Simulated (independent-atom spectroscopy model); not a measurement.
Simulated characterisation of MgPd₃

Density 9.352 g/cm³ (from a DFT-relaxed cell); formula mass 344 g/mol; mass fractions Mg 7.1 %, Pd 92.9 %.

**Electron mean free paths.** Computed with TPP-2M (inelastic) and free-atom Dirac partial waves (elastic, transport); the effective attenuation length for overlayers is L = λ(1 − 0.738 ω) with albedo ω = λ/(λ + λ_tr). The TPP-2M gap parameter is set to 0, which shortens the paths if the solid is an insulator. Both formulas are extrapolated above 2 keV.

TPP-2M valence count per formula unit: 32; free-electron plasmon energy 26.9 eV.

| energy (eV) | inelastic λ (nm) | elastic (nm) | transport (nm) | albedo | attenuation length (nm) |
| --- | --- | --- | --- | --- | --- |
| 100 | 0.447 | 0.227 | 0.620 | 0.419 | 0.309 |
| 125 | 0.470 | 0.265 | 0.715 | 0.396 | 0.332 |
| 200 | 0.564 | 0.368 | 0.961 | 0.370 | 0.410 |
| 668 | 1.18 | 0.698 | 2.37 | 0.333 | 0.892 |
| 1000 | 1.58 | 0.850 | 3.69 | 0.301 | 1.23 |
| 1200 | 1.82 | 0.932 | 4.61 | 0.283 | 1.44 |
| 5000 | 5.64 | 2.04 | 31.8 | 0.150 | 5.01 |
| 10000 | 10.1 | 3.14 | 90.8 | 0.100 | 9.31 |

**X-ray fluorescence.** Simulated primary fluorescence of a thick homogeneous sample (Sherman equation, xraylib cascade cross sections); no secondary enhancement or detector response. Only a fixed set of main lines is modelled (Kα, Kβ; from Sc Lℓ, Lη, Lα, Lβ1-4,6,15, Lγ1-3; from Gd Mα and Mβ, which are rough), and Siegbahn partners within 80 eV are merged at their weighted mean. Lines under 1 keV or 0.3 % are left out.

Conditions: 22.163 keV photons, incidence 45°, take-off 45° from the surface.

```
energy (keV)  assignment  relative intensity  depth (μm)
       2.503       Pd Lℓ                 2.7        0.98
       2.660       Pd Lη                0.90         1.1
       2.838    Pd Lα1,2               100.0         1.3
       2.990      Pd Lβ1                40.0         1.5
       3.062    Pd Lβ3,4                26.4         1.6
       3.087      Pd Lβ6                0.85         1.6
       3.172   Pd Lβ2,15                10.6         1.7
       3.329      Pd Lγ1                 1.4        0.64
       3.553    Pd Lγ2,3                 1.6        0.55
```

The depth is the 1/e sampling depth of each line in this geometry.

**Photon attenuation.** Mixture-rule values, computed from tabulated elemental coefficients (Elam et al. 2002): photoabsorption, coherent and incoherent scattering.

```
hν (keV)  μ/ρ (cm²/g)  half-value layer (mm)  photo (%)  coherent (%)  incoherent (%)
       4         1161               0.000638       99.6           0.4             0.0
    5.37        542.9                0.00137       99.3           0.7             0.0
      10        104.7                0.00708       97.7           2.2             0.1
      20        16.03                 0.0462       92.8           6.6             0.6
      40        15.03                 0.0493       96.7           2.6             0.8
   59.54        5.141                  0.144       93.7           4.0             2.3
     150       0.4852                   1.53       69.1           8.3            22.6
     200       0.2716                   2.73       53.5           8.7            37.7
     356       0.1220                   6.07       23.4           6.5            70.1
     463      0.09653                   7.68       14.8           4.9            80.3
```

**Photoelectron survey.** Simulated without chemical shifts from Dirac-Slater cross sections, dipole angular factors and TPP-2M paths; analyser transmission is flat. The TPP-2M gap parameter is set to 0, which shortens the paths if the solid is an insulator. Listed are full shells bound by more than 14 eV, with kinetic energy above 150 eV and area above 1 % of the strongest (a doublet is listed only if both partners pass the cuts on binding and kinetic energy, and then whole if its stronger partner passes 1 %); Auger lines and the 2s levels of N, O and F are left out, and shallow levels are bands in real solids.

Conditions: photon energy 1486.7 eV, 54.7° between source and analyser.

Peaks as binding energy (eV) (assignment, relative intensity): 49.3 (Mg 2p, 1.4), 50.9 (Pd 4p3/2, 15.7), 55.7 (Pd 4p1/2, 8.1), 87.1 (Pd 4s, 7.4), 88.6 (Mg 2s, 2.4), 335.2 (Pd 3d5/2, 100.0), 340.5 (Pd 3d3/2, 68.8), 532.3 (Pd 3p3/2, 72.0), 559.9 (Pd 3p1/2, 35.3), 671.6 (Pd 3s, 24.0), 1303.0 (Mg 1s, 12.6).
